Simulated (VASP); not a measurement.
# MgSe (P6_3mc) in VASP: notebook

One crystal, MgSe, is run at these levels: PBE; tasks: single point.

Program: VASP 6.6.1. These are calculated values, not measurements. Logs are shortened: lines on timing, memory, paths and dates and some standing lists are left out, and cuts for length are marked.

## (1) The structure

It takes space group P6_3mc (No. 186, hexagonal). Conventional cell: a = 4.221 Å, b = 4.221 Å, c = 6.817 Å, α = 90.00°, β = 90.00°, γ = 120.00°. Around Se (site symmetry 3m) lie 4 Mg at 2.57 to 2.58 Å. Mg (site symmetry 3m) has 4 Se at 2.57 to 2.58 Å as nearest neighbours.

The cell comes from a database or a generator and needn't be the stable form of this composition.

## (2) Single point, PBE

File INCAR:

```
SYSTEM = MgSe
ADDGRID = .FALSE. ; ALGO = Normal
EDIFF = 1E-6 ; ENCUT = 600
GGA = PE ; ISIF = 2
ISMEAR = 0 ; LASPH = .TRUE.
LCHARG = .FALSE. ; LREAL = .FALSE.
LWAVE = .FALSE. ; NELM = 100
PREC = Accurate ; SIGMA = 0.05
```

File KPOINTS:

```
k-points
0
G
  2 2 2
  0 0 0
```

File POSCAR:

```
MgSe
1.0
    4.2214672133      0.0000000000      0.0000000000
   -2.1107336067      3.6558978480      0.0000000000
    0.0000000000      0.0000000000      6.8167178300
Se Mg
2 2
Direct
    0.3398470000      0.6634940000      0.3794540000
    0.6468560000      0.3328800000      0.8660730000
    0.3043360000      0.6573610000      1.0093390000
    0.6773910000      0.3425870000      0.4912820000
```

Potentials or basis: VASP PAW PBE potentials, release 64 (Se, Mg).

Launch:

```
$ cat potpaw_PBE.64/Se/POTCAR potpaw_PBE.64/Mg/POTCAR > POTCAR
$ mpirun -np 1 vasp_std > vasp.out
```

OUTCAR:

```text
SYSTEM = MgSe
   EDIFF = 1E-6
   ENCUT = 600
   GGA = PE
   ISIF = 2
   ISMEAR = 0
   LASPH = .TRUE.
   LREAL = .FALSE.
   NELM = 100
   PREC = Accurate

 Found      8 irreducible k-points:

 Following reciprocal coordinates:
            Coordinates               Weight
  0.000000  0.000000  0.000000      1.000000
  0.500000  0.000000  0.000000      1.000000
  0.000000  0.500000  0.000000      1.000000
  0.500000  0.500000  0.000000      1.000000
  0.000000  0.000000  0.500000      1.000000
  0.500000  0.000000  0.500000      1.000000
   k-points           NKPTS =      8   k-points in BZ     NKDIM =      8   number of bands    NBANDS=     12
   number of dos      NEDOS =    301   number of ions     NIONS =      4
   total plane-waves  NPLWV =  69984
   dimension x,y,z NGX =    36 NGY =   36 NGZ =   54
   dimension x,y,z NGXF=    72 NGYF=   72 NGZF=  108
   ions per type =               2   2
   NGX,Y,Z   is equivalent  to a cutoff of  14.18, 14.18, 13.17 a.u.
   NGXF,Y,Z  is equivalent  to a cutoff of  28.35, 28.35, 26.34 a.u.
 SYSTEM =  MgSe
   PREC   = accura    normal or accurate (medium, high low for compatibility)
   ISTART =      0    job   : 0-new  1-cont  2-samecut
   ICHARG =      2    charge: 1-file 2-atom 10-const
   ISPIN  =      1    spin polarized calculation?
   LNONCOLLINEAR =      F non collinear calculations
   LSORBIT =      F    spin-orbit coupling
   LASPH  =      T    aspherical Exc in radial PAW
   ENCUT  =  600.0 eV  44.10 Ry    6.64 a.u.   8.43  8.43 13.61*2*pi/ulx,y,z
   NELM   =    100;   NELMIN=  2; NELMDL= -5     # of ELM steps
   EDIFF  = 0.1E-05   stopping-criterion for ELM
   LREAL  =      F    real-space projection
   EDIFFG = 0.1E-04   stopping-criterion for IOM
   NSW    =      0    number of steps for IOM
   IBRION =     -1    ionic relax: 0-MD 1-quasi-New 2-CG
   NFREE  =      0    steps in history (QN), initial steepest desc. (CG)
   ISIF   =      2    stress and relaxation
   ISYM   =      2    0-nonsym 1-usesym 2-fastsym
   POTIM  = 0.5000    time-step for ionic-motion
   TEBEG  =    0.0;   TEEND  =   0.0 temperature during run
   PSTRESS=    0.0 pullay stress
   NELECT =      16.0000    total number of electrons
   NUPDOWN=      -1.0000    fix difference up-down
   EMIN   =  10.00;   EMAX   =-10.00  energy-range for DOS
   EFERMI =   0.00;   METHOD = LEGACY
   ISMEAR =     0;   SIGMA  =   0.05  broadening in eV -4-tet -1-fermi 0-gaus
   EFERMI_NEDOS =   21; number of points for ismear=-14 and -15
   IALGO  =     38    algorithm
   IMIX   =      4    mixing-type and parameters
     AMIX     =   0.40;   BMIX     =  1.00
     AMIX_MAG =   1.60;   BMIX_MAG =  1.00
  volume/ion in A,a.u.               =      26.30       177.49
  Fermi-wavevector in a.u.,A,eV,Ry     =   0.873851  1.651338 10.389613  0.763615
  Thomas-Fermi vector in A             =   1.993299
   LORBIT       =      0    0 simple, 1 ext, 2 COOP (PROOUT), +10 PAW based schemes
   GGA     = PE    functional components
   LHFCALC =     F    Hartree Fock is set to
   AEXX    =    0.0000 exact exchange contribution
   IVDW    =     0    specifies the selected vdW correction
   LEPSILON=     F    determine dielectric tensor
   LRPA    =     F    only Hartree local field effects (RPA)
 non-spin polarized calculation
 Gauss-broadening in eV      SIGMA  =   0.05
  energy-cutoff  :      600.00
  volume of cell :      105.20
 maximum number of plane-waves:      3556
 NGX is ok and might be reduce to    36
   NGX = 17   NGY = 17   NGZ = 27

 number of electron      16.0000000 magnetization

 Free energy of the ion-electron system (eV)
  ---------------------------------------------------
  ext. energy  EPLUGINS =         0.00000000
  ---------------------------------------------------
  free energy    TOTEN  =       -14.20145501 eV

  energy without entropy =      -14.20145501  energy(sigma->0) =      -14.20145501

 E-fermi :   1.2555     XC(G=0):  -8.1108

 val. band max:        0.9964940157   @ k =   0.0000   0.0000   0.0000
 cond. band min:       3.4387341507   @ k =   0.0000   0.0000   0.0000
 fundamental gap:      2.4422401350
 Fermi energy:         1.2555054388

 k-point     1 :       0.0000    0.0000    0.0000
  band No.  band energies     occupation
      1     -10.8463      2.00000
      2     -10.1181      2.00000
      3      -2.4878      2.00000
      4       0.2151      2.00000
      5       0.3203      2.00000
      6       0.8123      2.00000
      7       0.8908      2.00000
      8       0.9965      2.00000
      9       3.4387      0.00000
     10       4.7643      0.00000
     11       7.4687      0.00000
     12       7.6515      0.00000

 k-point     2 :       0.5000    0.0000    0.0000
  band No.  band energies     occupation
      1     -10.3526      2.00000
      2      -9.8876      2.00000
      3      -2.3398      2.00000
      4      -1.5706      2.00000
      5      -1.1850      2.00000
      6      -0.3962      2.00000
      7      -0.0720      2.00000
      8       0.5603      2.00000
      9       4.9749      0.00000
     10       5.4247      0.00000
     11       5.7880      0.00000
     12       7.5626      0.00000
[... 31 lines left out ...]
 k-point     5 :       0.0000    0.0000    0.5000
  band No.  band energies     occupation
      1     -10.7100      2.00000
      2     -10.2970      2.00000
      3      -1.3137      2.00000
      4      -1.1342      2.00000
      5       0.2949      2.00000
      6       0.3957      2.00000
      7       0.8095      2.00000
      8       0.8878      2.00000
      9       4.8409      0.00000
     10       5.1492      0.00000
     11       7.4966      0.00000
     12       7.5718      0.00000

 k-point     6 :       0.5000    0.0000    0.5000
  band No.  band energies     occupation
      1     -10.3217      2.00000
      2      -9.9175      2.00000
      3      -2.4751      2.00000
      4      -2.1498      2.00000
      5      -0.2169      2.00000
      6      -0.0984      2.00000
      7      -0.0089      2.00000
      8       0.2918      2.00000
      9       4.8450      0.00000
     10       4.8925      0.00000
     11       6.2795      0.00000
     12       6.4982      0.00000

 [... further k-points ...]

------------------------ aborting loop because EDIFF is reached ----------------------------------------

  FORCE on cell =-STRESS in cart. coord.  units (eV):
  Direction    XX          YY          ZZ          XY          YZ          ZX
  --------------------------------------------------------------------------------------
  -------------------------------------------------------------------------------------
  Total        2.7838131      2.1507738      0.1461583     -0.0947170     -0.0587370      0.0955500
  in kB       42.3953157     32.7546167      2.2258781     -1.4424672     -0.8945190      1.4551519
  external PRESSURE =      25.7919368 kB  Pullay stress =       0.0000000 kB

 VOLUME and BASIS-vectors are now :
 -----------------------------------------------------------------------------
  energy-cutoff  :      600.00
  volume of cell :      105.20
      direct lattice vectors                 reciprocal lattice vectors
     4.221467213  0.000000000  0.000000000     0.236884464  0.136765309  0.000000000
    -2.110733607  3.655897848  0.000000000     0.000000000  0.273530619  0.000000000
     0.000000000  0.000000000  6.816717830     0.000000000  0.000000000  0.146698165

 POSITION                                       TOTAL-FORCE (eV/Angst)
 -----------------------------------------------------------------------------------
      0.03419      2.42567      2.58663        -0.109932      0.225134     -0.003517
      2.02806      1.21698      5.90378        -0.028424     -0.111054      0.491656
     -0.10277      2.40324      0.06366         0.105453      0.119712     -0.642344
      2.13647      1.25246      3.34893         0.032902     -0.233792      0.154206
 -----------------------------------------------------------------------------------
    total drift:                               -0.000051     -0.000036     -0.000255

  FREE ENERGIE OF THE ION-ELECTRON SYSTEM (eV)
  ---------------------------------------------------
  free  energy   TOTEN  =       -14.2014550131 eV

  energy  without entropy=      -14.2014550131  energy(sigma->0) =      -14.20145501
```

OSZICAR:

```text
N       E                     dE             d eps       ncg     rms          rms(c)
DAV:   1     0.744184324958E+02    0.74418E+02   -0.62311E+03   192   0.117E+03
DAV:   2    -0.799417910321E+01   -0.82413E+02   -0.74668E+02   268   0.161E+02
DAV:   3    -0.149891248162E+02   -0.69949E+01   -0.69563E+01   248   0.536E+01
DAV:   4    -0.150856317578E+02   -0.96507E-01   -0.96455E-01   220   0.754E+00
DAV:   5    -0.150867661269E+02   -0.11344E-02   -0.11343E-02   236   0.859E-01    0.450E+00
DAV:   6    -0.142774188711E+02    0.80935E+00   -0.15436E+00   200   0.594E+00    0.283E+00
DAV:   7    -0.141830881702E+02    0.94331E-01   -0.57523E-01   212   0.377E+00    0.149E+00
DAV:   8    -0.142004060323E+02   -0.17318E-01   -0.23962E-02   208   0.117E+00    0.252E-01
DAV:   9    -0.142005283580E+02   -0.12233E-03   -0.52769E-04   236   0.158E-01    0.161E-01
DAV:  10    -0.142012320273E+02   -0.70367E-03   -0.67663E-04   200   0.170E-01    0.415E-02
DAV:  11    -0.142014447857E+02   -0.21276E-03   -0.26317E-04   200   0.112E-01    0.208E-02
DAV:  12    -0.142014516059E+02   -0.68201E-05   -0.20577E-05   224   0.268E-02    0.954E-03
DAV:  13    -0.142014548644E+02   -0.32585E-05   -0.48357E-06   196   0.148E-02    0.318E-03
DAV:  14    -0.142014550131E+02   -0.14870E-06   -0.34313E-07   144   0.402E-03
   1 F= -.14201455E+02 E0= -.14201455E+02  d E =-.781833E-14
```

Run time: 17 s. Hardware: 1 thread of Intel Xeon Platinum 8259CL at 2.50GHz (Skylake/Cascade Lake), shared host; peak memory 0.24 GiB.

The run converged, but some of its settings lie outside the range that counts as converged, so its numbers aren't taken as properties of the crystal.

Results:

| Property | Result |
| --- | --- |
| Free energy | -14.2015 eV |
| Pressure | 2.6 GPa |
| Largest force | 0.662 eV/Å |
| Band gap on the k mesh | 2.44 eV, direct |

Caveat: the k mesh is coarse (spacing up to 0.86 Å⁻¹), so the values aren't converged.

## (3) Single point, PBE

Changes to INCAR since step 2:

```diff
@@ -2,3 +2,3 @@
 ADDGRID = .FALSE. ; ALGO = Normal
-EDIFF = 1E-6 ; ENCUT = 600
+EDIFF = 1E-6 ; ENCUT = 350
 GGA = PE ; ISIF = 2
```

File KPOINTS:

```
k-points
0
G
  3 3 2
  0 0 0
```

File POSCAR:

```
MgSe
1.0
    4.2214672133      0.0000000000      0.0000000000
   -2.1107336067      3.6558978480      0.0000000000
    0.0000000000      0.0000000000      6.8167178300
Se Mg
2 2
Direct
    0.3333333333      0.6666666667      0.3766877600
    0.6666666667      0.3333333333      0.8766877600
    0.3333333333      0.6666666667      0.9983122400
    0.6666666667      0.3333333333      0.4983122400
```

Potentials or basis: VASP PAW PBE potentials, release 64 (Se, Mg).

Launch:

```
$ cat potpaw_PBE.64/Se/POTCAR potpaw_PBE.64/Mg/POTCAR > POTCAR
$ mpirun -np 1 vasp_std > vasp.out
```

Wall time 11 s (1 thread of Intel Xeon Platinum 8259CL at 2.50GHz (Skylake/Cascade Lake), shared host); peak memory 0.16 GiB.

The run converged, but some of its settings lie outside the range that counts as converged, so its numbers aren't taken as properties of the crystal.

Results:

* Free energy: -14.9344 eV
* Pressure: 1.3 GPa
* Largest force: 0.017 eV/Å
* Band gap on the k mesh: 2.65 eV, direct

Caveat: the k mesh is coarse (spacing up to 0.57 Å⁻¹), so the values aren't converged.

## (4) Single point, PBE

INCAR is that of step 3.

KPOINTS is that of step 3.

File POSCAR:

```
MgSe
1.0
    4.2214672133      0.0000000000      0.0000000000
   -2.1107336067      3.6558978480      0.0000000000
    0.0000000000      0.0000000000      6.8167178300
Se Mg
2 2
Direct
    0.3398470000      0.6634940000      0.3794540000
    0.6468560000      0.3328800000      0.8660730000
    0.3043360000      0.6573610000      1.0093390000
    0.6773910000      0.3425870000      0.4912820000
```

Launch:

```
$ cat potpaw_PBE.64/Se/POTCAR potpaw_PBE.64/Mg/POTCAR > POTCAR
$ mpirun -np 1 vasp_std > vasp.out
```

It took 12 s on 1 thread of Intel Xeon Platinum 8259CL at 2.50GHz (Skylake/Cascade Lake), shared host; peak memory 0.17 GiB.

These settings aren't checked as converged: the numbers below hold their error.

What came out:

```
Free energy            : -14.8756 eV
Pressure               : 1.4 GPa
Largest force          : 0.650 eV/Å
Band gap on the k mesh : 2.47 eV, direct
```

Caveat: the k mesh is coarse (spacing up to 0.57 Å⁻¹), so the values aren't converged.

## (5) For comparison

An earlier run on the cell as given: functional PBE; potentials or basis VASP PAW PBE potentials, release 64 (Se, Mg); cutoff 520 eV; k mesh 7 × 7 × 4; occupations fermi-dirac, width 0.05 eV; no spin polarisation.

- Pressure: 1.1 GPa
- Largest force: 0.010 eV/Å
- Band gap on the k mesh: 2.66 eV, direct
